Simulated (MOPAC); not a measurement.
# PM7 on SnSe2: a test of settings, part 2 of 2

Which settings matter? One reference run, then one change at a time; some changes are unwise on purpose.

MOPAC 23.2.5. Earlier steps stand in the parts before.

## 5. Change: CUTOFP = 10

run.mop reads:

```
PM7 1SCF CUTOFP=10 GRADIENTS AUX(PRECISION=6) THREADS=1
crystal as a cluster of 3x3x2 conventional cells

Sn 0.000000 1 0.000000 1 0.000000 1
Se 0.000000 1 2.208459 1 1.575919 1
Se 1.912582 1 1.104230 1 4.651137 1
Sn 0.000000 1 0.000000 1 6.227056 1
Se 0.000000 1 2.208459 1 7.802975 1
Se 1.912582 1 1.104230 1 10.878193 1
Sn -1.912582 1 3.312689 1 0.000000 1
Se -1.912582 1 5.521148 1 1.575919 1
Se 0.000000 1 4.416919 1 4.651137 1
Sn -1.912582 1 3.312689 1 6.227056 1
Se -1.912582 1 5.521148 1 7.802975 1
Se 0.000000 1 4.416919 1 10.878193 1
Sn -3.825164 1 6.625378 1 0.000000 1
Se -3.825164 1 8.833837 1 1.575919 1
Se -1.912582 1 7.729608 1 4.651137 1
Sn -3.825164 1 6.625378 1 6.227056 1
Se -3.825164 1 8.833837 1 7.802975 1
Se -1.912582 1 7.729608 1 10.878193 1
Sn 3.825164 1 -0.000000 1 0.000000 1
Se 3.825164 1 2.208459 1 1.575919 1
Se 5.737746 1 1.104230 1 4.651137 1
Sn 3.825164 1 -0.000000 1 6.227056 1
Se 3.825164 1 2.208459 1 7.802975 1
Se 5.737746 1 1.104230 1 10.878193 1
Sn 1.912582 1 3.312689 1 0.000000 1
Se 1.912582 1 5.521148 1 1.575919 1
Se 3.825164 1 4.416919 1 4.651137 1
Sn 1.912582 1 3.312689 1 6.227056 1
Se 1.912582 1 5.521148 1 7.802975 1
Se 3.825164 1 4.416919 1 10.878193 1
Sn 0.000000 1 6.625378 1 0.000000 1
Se 0.000000 1 8.833837 1 1.575919 1
Se 1.912582 1 7.729608 1 4.651137 1
Sn 0.000000 1 6.625378 1 6.227056 1
Se 0.000000 1 8.833837 1 7.802975 1
Se 1.912582 1 7.729608 1 10.878193 1
Sn 7.650328 1 -0.000000 1 0.000000 1
Se 7.650328 1 2.208459 1 1.575919 1
Se 9.562910 1 1.104230 1 4.651137 1
Sn 7.650328 1 -0.000000 1 6.227056 1
Se 7.650328 1 2.208459 1 7.802975 1
Se 9.562910 1 1.104230 1 10.878193 1
Sn 5.737746 1 3.312689 1 0.000000 1
Se 5.737746 1 5.521148 1 1.575919 1
Se 7.650328 1 4.416919 1 4.651137 1
Sn 5.737746 1 3.312689 1 6.227056 1
Se 5.737746 1 5.521148 1 7.802975 1
Se 7.650328 1 4.416919 1 10.878193 1
Sn 3.825164 1 6.625378 1 0.000000 1
Se 3.825164 1 8.833837 1 1.575919 1
Se 5.737746 1 7.729608 1 4.651137 1
Sn 3.825164 1 6.625378 1 6.227056 1
Se 3.825164 1 8.833837 1 7.802975 1
Se 5.737746 1 7.729608 1 10.878193 1
Tv 11.475492 1 -0.000000 1 0.000000 1
Tv -5.737746 1 9.938067 1 0.000000 1
Tv 0.000000 1 0.000000 1 12.454112 1
```

Command:

```sh
$ mopac run.mop
```

The program printed (excerpt; [...] marks lines left out):

```text
[...]
           Empirical Formula: Sn18 Se36  =    54 atoms
[...]
     SCF FIELD WAS ACHIEVED
[...]
                                                       MOPAC v23.2.5 Linux
          FINAL HEAT OF FORMATION =       -502.22904 KCAL/MOL =   -2101.32629 KJ/MOL
          H.o.F. per unit cell    =        -27.90161 KCAL, for 18 unit cells, unit cell = Sn1 Se2
          GRADIENT NORM           =        286.73917          =       39.02026 PER ATOM
          IONIZATION POTENTIAL    =          8.642892 EV
          HOMO LUMO ENERGIES (EV) =         -8.643 -4.103
          NO. OF FILLED LEVELS    =        144
          MOLECULAR WEIGHT        =       4978.9800         POINT GROUP:  C1
          VOLUME OF UNIT CELL     =       1420.319 CUBIC ANGSTROMS
          DENSITY                 =          5.821 GRAMS/CC
                              A   =         11.475 ANGSTROMS
                              B   =         11.475 ANGSTROMS
                              C   =         12.454 ANGSTROMS
[...]
              NET ATOMIC CHARGES AND DIPOLE CONTRIBUTIONS
  ATOM NO.   TYPE          CHARGE      No. of ELECS.   s-Pop       p-Pop
    1         Sn           1.162289        2.8377     0.74610     2.09161
    2         Se          -0.581209        6.5812     1.96871     4.61249
    3         Se          -0.581211        6.5812     1.96872     4.61249
    4         Sn           1.162289        2.8377     0.74610     2.09161
    5         Se          -0.581209        6.5812     1.96871     4.61249
    6         Se          -0.581211        6.5812     1.96872     4.61249
    7         Sn           1.162290        2.8377     0.74610     2.09161
    8         Se          -0.581080        6.5811     1.96872     4.61237
    9         Se          -0.581205        6.5812     1.96872     4.61249
   10         Sn           1.162290        2.8377     0.74610     2.09161
   11         Se          -0.581081        6.5811     1.96872     4.61237
   12         Se          -0.581205        6.5812     1.96871     4.61249
[...]
 * JOB ENDED NORMALLY *
[...]
```

Run time: 0.66 s. Hardware: 1 thread of Arm Neoverse V2, shared host; peak memory 0.016 GiB.

Against the reference run the gap moves by +0.30 eV and the energy by -84.6 meV/atom.

## 6. Change: method = RM1

Changes to run.mop since step 5:

```diff
@@ -1,2 +1,2 @@
-PM7 1SCF CUTOFP=10 GRADIENTS AUX(PRECISION=6) THREADS=1
+RM1 1SCF GRADIENTS AUX(PRECISION=6) THREADS=1
 crystal as a cluster of 3x3x2 conventional cells
```

Command:

```sh
$ mopac run.mop
```

The program printed:

```text
[... start of the log left out ...]
    46        Sn          5.7377      3.3127      6.2271
    47        Se          5.7377      5.5211      7.8030
    48        Se          7.6503      4.4169     10.8782
    49        Sn          3.8252      6.6254      0.0000
    50        Se          3.8252      8.8338      1.5759
    51        Se          5.7377      7.7296      4.6511
    52        Sn          3.8252      6.6254      6.2271
    53        Se          3.8252      8.8338      7.8030
    54        Se          5.7377      7.7296     10.8782

 DATA ARE NOT AVAILABLE FOR ELEMENT NO. 34
 DATA ARE NOT AVAILABLE FOR ELEMENT NO. 50

          SOME ELEMENTS HAVE BEEN SPECIFIED FOR WHICH
          NO PARAMETERS ARE AVAILABLE.  CALCULATION STOPPED.

          Parameters for some elements are missing

           Empirical Formula: Sn18 Se36  =    54 atoms

 ******************************************************************************
 *                                                                            *
 *     Error and normal termination messages reported in this calculation     *
 *                                                                            *
 * Parameters for some elements are missing                                   *
 * JOB ENDED NORMALLY                                                         *
 *                                                                            *
 ******************************************************************************

 TOTAL JOB TIME:             0.00 SECONDS

 == MOPAC DONE ==
```

It took 0.04 s on 1 thread of Arm Neoverse V2, shared host; peak memory 0.014 GiB.

The program refused the job: «Parameters for some elements are missing».

## 7. Change: CHARGE = 2

Changes to run.mop since step 6:

```diff
@@ -1,2 +1,2 @@
-RM1 1SCF GRADIENTS AUX(PRECISION=6) THREADS=1
+PM7 1SCF CHARGE=2 GRADIENTS AUX(PRECISION=6) THREADS=1
 crystal as a cluster of 3x3x2 conventional cells
```

Command:

```sh
$ mopac run.mop
```

The program printed:

```text
[... start of the log left out ...]
                              PM7 CALCULATION RESULTS

 *******************************************************************************
 *  PM7        - The PM7 Hamiltonian to be used
 *
 *
 *
 *                 CHARGE ON SYSTEM = +2
 *
 *
 *

          INFINITE SYSTEMS MUST HAVE A ZERO CHARGE ON THE UNIT CELL

          Unit cell has a charge. Correct fault and re-submit
 *
 *  Errors detected in keywords.  Job stopped here to avoid wasting time.
 *
 *******************************************************************************

 ******************************************************************************
 *                                                                            *
 *     Error and normal termination messages reported in this calculation     *
 *                                                                            *
 * Unit cell has a charge. Correct fault and re-submit                        *
 * JOB ENDED NORMALLY                                                         *
 *                                                                            *
 ******************************************************************************

 TOTAL JOB TIME:             0.00 SECONDS

 == MOPAC DONE ==
```

It took 0.03 s on 1 thread of Arm Neoverse V2, shared host; peak memory 0.014 GiB.

The program refused the job: «Unit cell has a charge. Correct fault and re-submit».

## 8. Change: cluster = 1x1x1

run.mop reads:

```
PM7 1SCF GRADIENTS AUX(PRECISION=6) THREADS=1
crystal as a cluster of 1x1x1 conventional cells

Sn 0.000000 1 0.000000 1 0.000000 1
Se 0.000000 1 2.208459 1 1.575919 1
Se 1.912582 1 1.104230 1 4.651137 1
Tv 3.825164 1 -0.000000 1 0.000000 1
Tv -1.912582 1 3.312689 1 0.000000 1
Tv 0.000000 1 0.000000 1 6.227056 1
```

Command:

```sh
$ mopac run.mop
```

The program printed:

```text
[... start of the log left out ...]
     1        Sn          0.0000      0.0000      0.0000
     2        Se          0.0000      2.2085      1.5759
     3        Se          1.9126      1.1042      4.6511

 General Reference for PM7:
 "Optimization of Parameters for Semiempirical Methods VI: More Modifications to the
 NDDO Approximations and Re-optimization of Parameters", J. J. P. Stewart, J. Mol. Mod., 1:32, 19 (2013)

           Empirical Formula: Sn Se2  =     3 atoms

          Translation vector length 1:    3.825 Angstroms
          Translation vector length 2:    3.825 Angstroms
          Translation vector length 3:    6.227 Angstroms

          Distance between faces 2 and 3 is unreasonably small: 3.313 Angstroms, min: 4.000
          Distance between faces 1 and 3 is unreasonably small: 3.313 Angstroms, min: 4.000

          One or more translation vectors are unreasonably small
          To over-ride this safety check, add keyword 'GEO-OK'

 ******************************************************************************
 *                                                                            *
 *     Error and normal termination messages reported in this calculation     *
 *                                                                            *
 * One or more translation vectors are unreasonably small                     *
 * JOB ENDED NORMALLY                                                         *
 *                                                                            *
 ******************************************************************************

 TOTAL JOB TIME:             0.00 SECONDS

 == MOPAC DONE ==
```

It took 0.04 s on 1 thread of Arm Neoverse V2, shared host; peak memory 0.014 GiB.

The program refused the job.

## 9. Change: cluster = 4x4x3

run.mop reads:

```
PM7 1SCF GRADIENTS AUX(PRECISION=6) THREADS=1
crystal as a cluster of 4x4x3 conventional cells

Sn 0.000000 1 0.000000 1 0.000000 1
Se 0.000000 1 2.208459 1 1.575919 1
Se 1.912582 1 1.104230 1 4.651137 1
Sn 0.000000 1 0.000000 1 6.227056 1
Se 0.000000 1 2.208459 1 7.802975 1
Se 1.912582 1 1.104230 1 10.878193 1
Sn 0.000000 1 0.000000 1 12.454112 1
Se 0.000000 1 2.208459 1 14.030031 1
Se 1.912582 1 1.104230 1 17.105250 1
Sn -1.912582 1 3.312689 1 0.000000 1
[... 133 more atoms ...]
Se 7.650328 1 11.042297 1 17.105250 1
Tv 15.300655 1 -0.000000 1 0.000000 1
Tv -7.650328 1 13.250756 1 0.000000 1
Tv 0.000000 1 0.000000 1 18.681168 1
```

Command:

```sh
$ mopac run.mop
```

The program printed (excerpt; [...] marks lines left out):

```text
[...]
           Empirical Formula: Sn48 Se96  =   144 atoms
[...]
     SCF FIELD WAS ACHIEVED
[...]
                                                       MOPAC v23.2.5 Linux
          FINAL HEAT OF FORMATION =      -1178.42631 KCAL/MOL =   -4930.53567 KJ/MOL
          H.o.F. per unit cell    =        -24.55055 KCAL, for 48 unit cells, unit cell = Sn1 Se2
          GRADIENT NORM           =        610.52789          =       50.87732 PER ATOM
          IONIZATION POTENTIAL    =          8.484165 EV
          HOMO LUMO ENERGIES (EV) =         -8.484 -4.420
          NO. OF FILLED LEVELS    =        384
          MOLECULAR WEIGHT        =      13277.2800         POINT GROUP:  C1
          VOLUME OF UNIT CELL     =       3787.518 CUBIC ANGSTROMS
          DENSITY                 =          5.821 GRAMS/CC
                              A   =         15.301 ANGSTROMS
                              B   =         15.301 ANGSTROMS
                              C   =         18.681 ANGSTROMS
[...]
              NET ATOMIC CHARGES AND DIPOLE CONTRIBUTIONS
  ATOM NO.   TYPE          CHARGE      No. of ELECS.   s-Pop       p-Pop
    1         Sn           1.070235        2.9298     0.83961     2.09016
    2         Se          -0.535118        6.5351     1.96863     4.56649
    3         Se          -0.535118        6.5351     1.96863     4.56649
    4         Sn           1.070235        2.9298     0.83961     2.09016
    5         Se          -0.535118        6.5351     1.96863     4.56649
    6         Se          -0.535118        6.5351     1.96863     4.56649
    7         Sn           1.070235        2.9298     0.83961     2.09016
    8         Se          -0.535118        6.5351     1.96863     4.56649
    9         Se          -0.535118        6.5351     1.96863     4.56649
   10         Sn           1.070235        2.9298     0.83961     2.09016
   11         Se          -0.535118        6.5351     1.96863     4.56649
   12         Se          -0.535117        6.5351     1.96863     4.56649
[...]
 * JOB ENDED NORMALLY *
[...]
```

It took 8.5 s on 1 thread of Arm Neoverse V2, shared host; peak memory 0.056 GiB.

Against the reference run the gap moves by -0.18 eV and the energy by -36.1 meV/atom. Another cluster folds other k-points onto the zone centre, and changes which images the real-space sums reach.

## 10. Results

What follows sums up all 2 parts.

| change | ends | gap (eV) | energy (meV/atom) | pressure (GPa) | time |
| --- | --- | --- | --- | --- | --- |
| none | converged | 4.24 | 0 | – | 1.6 s |
| method = PM6-D3H4 | converged | -0.19 | – | – | 1.7 s |
| method = MNDOD | refused | – | – | – | 0.04 s |
| CUTOFP = 10 | converged | +0.30 | -84.6 | – | 0.66 s |
| method = RM1 | refused | – | – | – | 0.04 s |
| CHARGE = 2 | refused | – | – | – | 0.03 s |
| cluster = 1x1x1 | refused | – | – | – | 0.04 s |
| cluster = 4x4x3 | converged | -0.18 | -36.1 | – | 8.5 s |

The first row holds values, the others changes from it. Keys are the program's: temperature in eV (tblite) or K (CP2K), cutoffs in Ry, CUTOFP in Å. Among the numerical settings, CUTOFP = 10 moves the energy most (-84.6 meV/atom). 4 of the 7 changes gave no result. The runs test settings. The reference's gap and pressure are those of this cheap level and cell, not checked here against a higher level, and such methods can miss a gap or a metal outright.
